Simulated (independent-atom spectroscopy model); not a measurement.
Calculated for a thin film: kinematic factor at the mean atomic weight, Rutherford cross section in the laboratory frame with L'Ecuyer screening, area = atoms × cross section. Energy loss, isotope splitting and nuclear resonances are left out, resolution is ideal, and atoms about as light as the ion give no peak. Conditions: 1 MeV ⁴He ions, scattering angle 165°.

Q: Which composition gives this spectrum?

```
energy (keV)  relative intensity
         217                0.20
         366                 1.8
         810                11.7
         892               100.0
```

In this model the signal per atom, relative to the largest, is 0.00613 for the peak at 217, 0.0184 for the peak at 366, 0.350 for the peak at 810, 1.00 for the peak at 892.

A. Ba₂B₂AsO₅
B. Ba₂BAs₃O₅
C. BaBAsO₅
D. Ba₃BAsO₃

A: D. Assignments: 217 B, 366 O, 810 As, 892 Ba. Intensity over signal per atom gives B 0.20/0.00613 ≈ 33, O 1.8/0.0184 ≈ 100, As 11.7/0.350 ≈ 33, Ba 100.0/1.00 ≈ 100, in the ratio 1 : 3 : 1 : 3.
